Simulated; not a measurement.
**Which way does ZnO + HgS ⇌ ZnS + HgO run?**

Plane-wave DFT with scalar-relativistic PAW potentials, cutoff 420 eV, Γ-centred meshes chosen by cell and gap, Gaussian smearing with energies taken to zero width. Every cell was relaxed (cell and atoms) in a run of its own, within the symmetry of its start. Functional: PBEsol.

Total energies hold large constants for each element; a whole number of eV per atom of each element is taken off below, which cancels in a balanced reaction.

| compound | lowest structure computed | structures tried | V (Å³/atom) | gap on mesh (eV) | E (eV per formula unit, common shift removed) |
| --- | --- | --- | --- | --- | --- |
| ZnO | P6_3mc | 4 | 11.78 | 0.70 | -3.1290 |
| HgS | F-43m | 5 | 25.36 | 0.00 | -0.2772 |
| ZnS | F-43m | 4 | 19.21 | 2.09 | -1.4405 |
| HgO | P3_121 | 3 | 16.49 | 1.43 | -1.0168 |

Question: Work out the reaction energy at 0 K.

Answer: ΔE = E(ZnS) + E(HgO) − E(ZnO) − E(HgS) = 0.949 eV, or 92 kJ per mole of reaction (237 meV/atom). The left side is lower: Zn takes O and Hg takes S. Pauling's electronegativities (Zn 1.65, Hg 2.0; O 3.44, S 2.58) would pair Zn with O, the most ionic bond; the result follows that. All four are computed as solids; where they are solids at ordinary conditions entropy changes little. A lower structure that wasn't tried would shift the value, and mixed crystals may lie lower than either side. This functional puts HgS lowest in F-43m, which isn't its usual phase at room temperature. This functional puts HgO lowest in P3_121, which isn't its usual phase at room temperature.

Spin-orbit coupling is left out, which matters for the bands of heavy elements.

Cost: 4 timed runs behind this (PBEsol cell relaxation; inputs of 2 to 6 atoms) needed 2.8 to 30 s of wall time each, on 1 to 4 threads of various AMD EPYC and Arm Neoverse processors. Launch command of the longest: `dft run input.yaml --threads 1 --pin off --max-ram 2560MiB --backend cpu --events-out ev --progress --plain --runs-dir out`. The hosts were shared, so the times are rough. The program was a development build.
